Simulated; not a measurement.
**Structure relaxation of Ge₃N₄**

Method: DFT PBE, scalar-relativistic, plane waves, PAW.

The start is a database structure of Ge₃N₄, space group P6_3/m (No. 176).

Input of the last, converged step (default PAW datasets):

```yaml
crystal:
  lattice:
    - [8.1246855852, 0.0, 0.0]
    - [-4.0623427926, 7.0361841146, 0.0]
    - [0.0, 0.0, 3.1136918809]
  atoms:
    - { symbol: Ge, position: [0.8289367336, 0.2351246517, 0.75] }
    - { symbol: Ge, position: [0.5938120819, 0.8289367336, 0.25] }
    - { symbol: Ge, position: [0.2351246517, 0.4061879181, 0.25] }
    - { symbol: Ge, position: [0.7648753483, 0.5938120819, 0.75] }
    - { symbol: Ge, position: [0.4061879181, 0.1710632664, 0.75] }
    - { symbol: Ge, position: [0.1710632664, 0.7648753483, 0.25] }
    - { symbol: "N", position: [0.6666666667, 0.3333333333, 0.75] }
    - { symbol: "N", position: [0.3333333333, 0.6666666667, 0.25] }
    - { symbol: "N", position: [0.6696187446, 0.9723259603, 0.75] }
    - { symbol: "N", position: [0.6972927843, 0.6696187446, 0.25] }
    - { symbol: "N", position: [0.9723259603, 0.3027072157, 0.25] }
    - { symbol: "N", position: [0.0276740397, 0.6972927843, 0.75] }
    - { symbol: "N", position: [0.3303812554, 0.0276740397, 0.25] }
    - { symbol: "N", position: [0.3027072157, 0.3303812554, 0.75] }
basis:
  ecutwfc: 420
kpoints:
  mp_grid: { grid: [6, 6, 10] }
hamiltonian:
  xc: pbe
scf:
  occupations: { method: gaussian, width: 0.02 }
output:
  forces: true
  stress: true
  eigenvalues: true
relax:
  adjacent_minimum: "off"
  f_tol: 0.01
  max_steps: 80
  cell: { stress_tol: 0.05 }
```

Launched as:

```bash
dft run input.yaml --threads 1 --pin off --max-ram 2560MiB --backend cpu --events-out ev --progress --plain --runs-dir out
```

Time: 2.9 min on 1 thread of Arm Neoverse V1 (shared host), peak memory 0.74 GiB.

End of the output:

```
SCF converged after 6 iterations
Free energy (F): -28842.005318 eV
Harris-Foulkes:  -28842.005318 eV  (|F-HF|=3.78e-10)
Internal energy: -28842.005318 eV  (E = F + TS)
E sigma→0 (E₀):  -28842.005318 eV
Fermi energy:    9.401605 eV
--- Per-component energies (eV) ---
  E_band       = -849.332539
  E_kinetic    = 1719.640134
  E_local      = -16889.590958  (includes V_loc(G=0)·N_el)
  E_nonlocal   = 2906.658966
  E_hartree    = 7243.341383
  E_xc         = -929.037358
  E_vxc        = -993.553528  (∫ρ·V_xc dr)
  E_paw        = -13167.517441  (= ΣΔE_a)
  E_vpaw       = -2079.172238  (= ΣTr[D̂ρ^β])
  E_aug_tail   = 0.001741  (compensation charges beyond the density's cutoff)
  E_ewald      = -9725.501785
  E_smearing   =  0.000000  (= −TS)
  E_closure    =  0.000000  (closes the sum)
  Σ components = -28842.005318   (vs F -28842.005318, Δ=0.00e0)
--- Forces (eV/Å), atoms counted from 1 ---
  atom   1  Ge     0.00055162     0.00313617     0.00000000
  atom   2  Ge    -0.00244019     0.00204580     0.00000000
  atom   3  Ge     0.00299181     0.00109037     0.00000000
  atom   4  Ge    -0.00299181    -0.00109037     0.00000000
  atom   5  Ge     0.00244019    -0.00204580     0.00000000
  atom   6  Ge    -0.00055162    -0.00313617     0.00000000
  atom   7  N      0.00000000     0.00000000     0.00000000
  atom   8  N      0.00000000     0.00000000     0.00000000
  atom   9  N      0.00027868    -0.00296427     0.00000000
  atom  10  N      0.00270647    -0.00124079     0.00000000
  atom  11  N     -0.00242780    -0.00172348     0.00000000
  atom  12  N      0.00242780     0.00172348     0.00000000
  atom  13  N     -0.00027868     0.00296427     0.00000000
  atom  14  N     -0.00270647     0.00124079     0.00000000
  max |Σ_I F_I| component: 5.20e-18 eV/Å
--- Stress (GPa, compression-positive) ---
        0.010189       0.000000       0.000000
        0.000000       0.010189       0.000000
        0.000000       0.000000      -0.020209
  P = ⅓ Tr σ = 0.0001 GPa (0.001 kbar)
--- Relaxed structure (3 steps of the walk, 3 accepted, 1 SCFs on fresh bases) ---
  F+E_penalty+E_count = -28842.00531845 eV   max|allowed force component| = 3.136e-3 eV/Å   (the final SCF, on the basis selected at the relaxed cell)
  cell:  # Å, volume = 178.2343 Å³
    - [8.129337, 0.000000, 0.0]
    - [-4.064669, 7.040213, 0.0]
    - [0.0, 0.0, 3.114228]
  atoms:
    - { symbol: Ge, position: [0.829065, 0.235310, 0.750000] }
    - { symbol: Ge, position: [0.593755, 0.829065, 0.250000] }
    - { symbol: Ge, position: [0.235310, 0.406245, 0.250000] }
    - { symbol: Ge, position: [0.764690, 0.593755, 0.750000] }
    - { symbol: Ge, position: [0.406245, 0.170935, 0.750000] }
    - { symbol: Ge, position: [0.170935, 0.764690, 0.250000] }
    - { symbol: N, position: [0.666667, 0.333333, 0.750000] }
    - { symbol: N, position: [0.333333, 0.666667, 0.250000] }
    - { symbol: N, position: [0.669527, 0.972499, 0.750000] }
    - { symbol: N, position: [0.697028, 0.669527, 0.250000] }
    - { symbol: N, position: [0.972499, 0.302972, 0.250000] }
    - { symbol: N, position: [0.027501, 0.697028, 0.750000] }
    - { symbol: N, position: [0.330473, 0.027501, 0.250000] }
    - { symbol: N, position: [0.302972, 0.330473, 0.750000] }
```

Total energies depend on the potentials used, so only differences within one code and one set of settings carry meaning.

The result has space group P6_3/m (No. 176). Ge is coordinated by 4 N at 1.85–1.86 Å; N on Wyckoff site c (2 atoms of the primitive cell) has 3 Ge at 1.85 Å; N on Wyckoff site h (6 atoms of the primitive cell) has 3 Ge at 1.86 Å.

Against the elements it lies at -0.001 eV/atom. Formation energies are uncorrected and refer to the elements' standard structures at the same level (N₂ as a molecule).

A structure relaxed within its symmetry needn't be a true minimum.